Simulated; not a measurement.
Crystal: C.

```xyz
2
Lattice="0.0000 1.7834 1.7834 1.7834 0.0000 1.7834 1.7834 1.7834 0.0000" Properties=species:S:1:pos:R:3 pbc="T T T"
C     1.5249    1.7105    1.5709
C     2.9336    2.7480    2.8876
```

This isn't the form of C at room conditions, which is graphite.

The cell isn't the ideal one: all atoms moved at random, sigma 0.25 Å a component.

Program: an electronic-structure code. Alike in all runs: task single point; level HSE06 form with a typed share of exact exchange; potentials or basis built-in PAW; no spin polarisation; cell all atoms moved at random, sigma 0.25 Å a component; k mesh 7 × 7 × 7; cutoff (eV) 420; smearing fermi-dirac 0.05 eV; the mesh is coarse, so values aren't converged.

Question: Order these runs on this cell by their pressure, lowest first.
A. share of exact exchange 0.25
B. share of exact exchange 0.3
C. share of exact exchange 0.05
D. share of exact exchange 0.15

Answer: B (79.5 GPa), A (81.2 GPa), D (84.2 GPa), C (87.2 GPa).

Caveats: all runs use coarse meshes; the pressure on the cell as given is tens of GPa; the PAW data sets come from PBE, with cores solved anew for the run's functional, which leaves a small shift of forces and pressure; the thresholds are loose for stress.

Timing: 4 timed runs behind this (inputs of 2 atoms) took 13 to 15 s of wall time each, on 2 threads of Arm Neoverse V1. Launch command: `dft run input.yaml --threads 2 --pin off --max-ram 5632MiB --backend cpu --events-out ev --progress --plain --runs-dir out`. The hosts were shared, and the program was a development build.
